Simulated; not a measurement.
**Structures of NbH₂: which is lowest?**

Plane-wave DFT with scalar-relativistic PAW potentials, cutoff 420 eV, Γ-centred meshes chosen by cell and gap, Gaussian smearing with energies taken to zero width. Every cell was relaxed (cell and atoms) in a run of its own, within the symmetry of its start. Functional: PBE.

Relaxed structures (starts from databases or built by putting these elements on another compound's sites):
A. R3m, 3 atoms in the computed cell, a = 2.864 Å, c = 16.023 Å; sites (symmetry × multiplicity) Nb 3m × 3, H 3m × 3 + 3m × 3; start: built
B. Imma, 6 atoms in the computed cell, a = 2.750 Å, b = 5.007 Å, c = 7.908 Å; sites (symmetry × multiplicity) Nb mm2 × 4, H m.. × 8; start: built
C. Fm-3m, 3 atoms in the computed cell, a = 4.560 Å; sites (symmetry × multiplicity) Nb m-3m × 4, H -43m × 8; start: database

Problem. Rank them by energy. Could pressure change the order?

Solution.
| structure | group | E − E(lowest) (meV/atom) | V (Å³/atom) | gap on mesh (eV) |
| --- | --- | --- | --- | --- |
| C | Fm-3m | 0.0 | 7.90 | 0.00 |
| B | Imma | 406 | 9.07 | 0.00 |
| A | R3m | 436 | 12.65 | 0.00 |

C is lowest, 406 meV/atom under B. The lowest is also the densest of these, so pressure wouldn't bring one of the others in at first order. Other structures may lie lower than all of these, and vibrations aren't counted.

Run times: 3 timed runs behind this (PBE cell relaxation; inputs of 3 to 6 atoms) took 19 s to 6.5 min of wall time each, on one thread of AMD EPYC 7R43 (Zen 3). Launch command: `dft run input.yaml --threads 1 --pin off --max-ram 2560MiB --backend cpu --events-out ev --progress --plain --runs-dir out`. The hosts were shared, and the program was a development build.
